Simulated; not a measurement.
## In2O3 with Cd replacing In: do the settings matter for the field gradients?

This input was run with an electronic-structure code:

```yaml
crystal:
  lattice:
    - [-5.487, -3.167920927, 4.8366666667]
    - [5.487, -3.167920927, 4.8366666667]
    - [0.0, 6.335841854, 4.8366666667]
  atoms:
    - { symbol: Cd, position: [0.35731, 0.35731, 0.35731], spin: 1.0 }
    - { symbol: In, position: [0.85731, 0.85731, 0.35731] }
    - { symbol: In, position: [0.85731, 0.35731, 0.85731] }
    - { symbol: In, position: [0.35731, 0.85731, 0.85731] }
    - { symbol: In, position: [0.14269, 0.14269, 0.14269] }
    - { symbol: In, position: [0.64269, 0.64269, 0.14269] }
    - { symbol: In, position: [0.64269, 0.14269, 0.64269] }
    - { symbol: In, position: [0.14269, 0.64269, 0.64269] }
    - { symbol: In, position: [0.64269, 0.64269, 0.64269] }
    - { symbol: In, position: [0.14269, 0.14269, 0.64269] }
    - { symbol: In, position: [0.14269, 0.64269, 0.14269] }
    - { symbol: In, position: [0.64269, 0.14269, 0.14269] }
    - { symbol: In, position: [0.85731, 0.85731, 0.85731] }
    - { symbol: In, position: [0.35731, 0.35731, 0.85731] }
    - { symbol: In, position: [0.35731, 0.85731, 0.35731] }
    - { symbol: In, position: [0.85731, 0.35731, 0.35731] }
    - { symbol: O, position: [0.601, 0.399, 0.75] }
    - { symbol: O, position: [0.101, 0.899, 0.75] }
    - { symbol: O, position: [0.101, 0.399, 0.25] }
    - { symbol: O, position: [0.601, 0.899, 0.25] }
    - { symbol: O, position: [0.75, 0.601, 0.399] }
    - { symbol: O, position: [0.25, 0.101, 0.399] }
    - { symbol: O, position: [0.25, 0.601, 0.899] }
    - { symbol: O, position: [0.75, 0.101, 0.899] }
    - { symbol: O, position: [0.399, 0.75, 0.601] }
    - { symbol: O, position: [0.899, 0.25, 0.601] }
    - { symbol: O, position: [0.899, 0.75, 0.101] }
    - { symbol: O, position: [0.399, 0.25, 0.101] }
    - { symbol: O, position: [0.399, 0.601, 0.25] }
    - { symbol: O, position: [0.899, 0.101, 0.25] }
    - { symbol: O, position: [0.899, 0.601, 0.75] }
    - { symbol: O, position: [0.399, 0.101, 0.75] }
    - { symbol: O, position: [0.25, 0.399, 0.601] }
    - { symbol: O, position: [0.75, 0.899, 0.601] }
    - { symbol: O, position: [0.75, 0.399, 0.101] }
    - { symbol: O, position: [0.25, 0.899, 0.101] }
    - { symbol: O, position: [0.601, 0.25, 0.399] }
    - { symbol: O, position: [0.101, 0.75, 0.399] }
    - { symbol: O, position: [0.101, 0.25, 0.899] }
    - { symbol: O, position: [0.601, 0.75, 0.899] }
magnetization:
  spin_polarized: true
kpoints:
  mp_grid: { grid: [3, 3, 3] }
scf:
  occupations: { method: fermi_dirac, width: 0.01 }
hamiltonian:
  xc: pbe
  pseudopotentials: { kind: paw }
output:
  forces: true
  stress: true
  populations: true
  efg:
    quadrupole_moments_barn: { In: 0.772, O: -0.02558 }
    contact_densities: true
basis:
  xc_grid: 2
```

It converged. Of its output the block on the nuclei alone is shown, without the SCF iterations, energies, forces and stress (one atom of each set, the first 14 sets):

```
--- PAW observables at the nuclei: V_zz in 10²¹ V/m², potentials from the cell's mean, atoms counted from 1 ---
  atom   1  Cd V_zz =    +3.305402   η = 0.0000   by run symmetry: allowed
            electrostatic potential = -7709.987813 V   contact ρ = 1035873.047230 e/Å³   contact ρ_s (e/Å³): all electrons -1.982615, valence -1.588445
  atom   2  In V_zz =    +4.796917   η = 0.0236   by run symmetry: allowed   C_q = +89.5435 MHz
            electrostatic potential = -7941.616738 V   contact ρ = 1132925.949316 e/Å³   contact ρ_s (e/Å³): all electrons -0.102837, valence -0.100431
  atom   5  In V_zz =    +4.705624   η = 0.0000   by run symmetry: allowed   C_q = +87.8393 MHz
            electrostatic potential = -7941.585943 V   contact ρ = 1132926.105438 e/Å³   contact ρ_s (e/Å³): all electrons -0.460660, valence -0.449637
  atom   6  In V_zz =    +4.931333   η = 0.0824   by run symmetry: allowed   C_q = +92.0526 MHz
            electrostatic potential = -7941.661408 V   contact ρ = 1132926.334046 e/Å³   contact ρ_s (e/Å³): all electrons -0.243145, valence -0.237473
  atom   9  In V_zz =    +4.878904   η = 0.0000   by run symmetry: allowed   C_q = +91.0739 MHz
            electrostatic potential = -7941.649825 V   contact ρ = 1132925.747270 e/Å³   contact ρ_s (e/Å³): all electrons -0.056500, valence -0.055133
  atom  10  In V_zz =    +4.803072   η = 0.0468   by run symmetry: allowed   C_q = +89.6584 MHz
            electrostatic potential = -7941.640111 V   contact ρ = 1132926.083268 e/Å³   contact ρ_s (e/Å³): all electrons -0.348631, valence -0.341064
  atom  13  In V_zz =    +4.823099   η = 0.0000   by run symmetry: allowed   C_q = +90.0322 MHz
            electrostatic potential = -7941.616922 V   contact ρ = 1132925.953632 e/Å³   contact ρ_s (e/Å³): all electrons -0.056295, valence -0.055007
  atom  14  In V_zz =    +4.838715   η = 0.1048   by run symmetry: allowed   C_q = +90.3237 MHz
            electrostatic potential = -7941.638298 V   contact ρ = 1132926.908877 e/Å³   contact ρ_s (e/Å³): all electrons -0.347219, valence -0.336542
  atom  17  O  V_zz =    -4.576638   η = 0.5434   by run symmetry: allowed   C_q = +2.8307 MHz
            electrostatic potential = -627.630557 V   contact ρ = 2157.944351 e/Å³   contact ρ_s (e/Å³): all electrons -0.008891, valence -0.004114
  atom  18  O  V_zz =    -4.464809   η = 0.5614   by run symmetry: allowed   C_q = +2.7616 MHz
            electrostatic potential = -627.581402 V   contact ρ = 2157.963467 e/Å³   contact ρ_s (e/Å³): all electrons -0.002803, valence +0.004249
  atom  19  O  V_zz =    -4.261610   η = 0.4705   by run symmetry: allowed   C_q = +2.6359 MHz
            electrostatic potential = -627.545494 V   contact ρ = 2158.502752 e/Å³   contact ρ_s (e/Å³): all electrons +0.119534, valence +0.275464
  atom  20  O  V_zz =    -4.527812   η = 0.5887   by run symmetry: allowed   C_q = +2.8005 MHz
            electrostatic potential = -627.607657 V   contact ρ = 2157.992838 e/Å³   contact ρ_s (e/Å³): all electrons -0.014773, valence -0.003116
  atom  29  O  V_zz =    -5.231400   η = 0.6475   by run symmetry: allowed   C_q = +3.2357 MHz
            electrostatic potential = -627.664008 V   contact ρ = 2158.498991 e/Å³   contact ρ_s (e/Å³): all electrons +0.101534, valence +0.272312
  atom  30  O  V_zz =    -4.767028   η = 0.4016   by run symmetry: allowed   C_q = +2.9485 MHz
            electrostatic potential = -627.530715 V   contact ρ = 2158.067802 e/Å³   contact ρ_s (e/Å³): all electrons +0.005514, valence +0.039608
```

Q: Can these gradients be trusted, and how do they compare with a run on standard settings?

A: They agree with the standard run. Against the standard input the change is `basis.xc_grid`: not typed → 2. A site carries the number of its first atom; V_zz in 10²¹ V/m².

```json
{"site": "Cd", "atom": "1", "V_zz standard": "3.31", "η standard": "0.00", "V_zz here": "3.31", "η here": "0.00"}
{"site": "In2", "atom": "2", "V_zz standard": "4.80", "η standard": "0.02", "V_zz here": "4.80", "η here": "0.02"}
{"site": "In5", "atom": "5", "V_zz standard": "4.71", "η standard": "0.00", "V_zz here": "4.71", "η here": "0.00"}
{"site": "In6", "atom": "6", "V_zz standard": "4.93", "η standard": "0.08", "V_zz here": "4.93", "η here": "0.08"}
{"site": "In10", "atom": "10", "V_zz standard": "4.80", "η standard": "0.05", "V_zz here": "4.80", "η here": "0.05"}
{"site": "In13", "atom": "13", "V_zz standard": "4.82", "η standard": "0.00", "V_zz here": "4.82", "η here": "0.00"}
{"site": "In14", "atom": "14", "V_zz standard": "4.84", "η standard": "0.10", "V_zz here": "4.84", "η here": "0.10"}
{"site": "O18", "atom": "18", "V_zz standard": "-4.46", "η standard": "0.56", "V_zz here": "-4.46", "η here": "0.56"}
{"site": "O19", "atom": "19", "V_zz standard": "-4.26", "η standard": "0.47", "V_zz here": "-4.26", "η here": "0.47"}
{"site": "O29", "atom": "29", "V_zz standard": "-5.23", "η standard": "0.65", "V_zz here": "-5.23", "η here": "0.65"}
{"site": "O31", "atom": "31", "V_zz standard": "-4.55", "η standard": "0.53", "V_zz here": "-4.55", "η here": "0.53"}
{"site": "O32", "atom": "32", "V_zz standard": "-4.25", "η standard": "0.58", "V_zz here": "-4.25", "η here": "0.58"}
```

All printed values agree. The table leaves out 4 of the 16 sites, with |V_zz| up to 4.88; their tensors move by 0.01 at most along any direction. SCF iterations: 20 and 20.

On the reference run: The defect repeats with the cell of 40 atoms, so it feels its images: sites between two images don't show the values beside a lone defect, and zeros or small values of η there can come from the images' arrangement. In and O carry a gradient in the pure host already, so the values there aren't the defect's effect alone. The defect cell has no gap above 0.1 eV on its mesh, so the values can hang on the smearing and the k-mesh. Without spin–orbit coupling (the program notes it for Cd and In) the gradients can shift by some per cent, and by up to a factor of two, as the program warns. The cell keeps the host's lattice, where the PBE pressure is 9 GPa. The run lost most of its start moments on Cd; a state with other moments may lie lower. The neighbours have not yet relaxed around the defect (largest force 0.98 eV/Å), so a real crystal will differ.

Of two timed runs behind this (inputs of 40 atoms), the shorter took 2.1 min of wall time and the longer 2.3 min, on 4 threads of Arm Neoverse V1. Launch command: `dft run input.yaml --threads 4 --pin off --max-ram 8192MiB --backend cpu --events-out ev --progress --plain --runs-dir out`. The machines were shared, and the program was a development build.
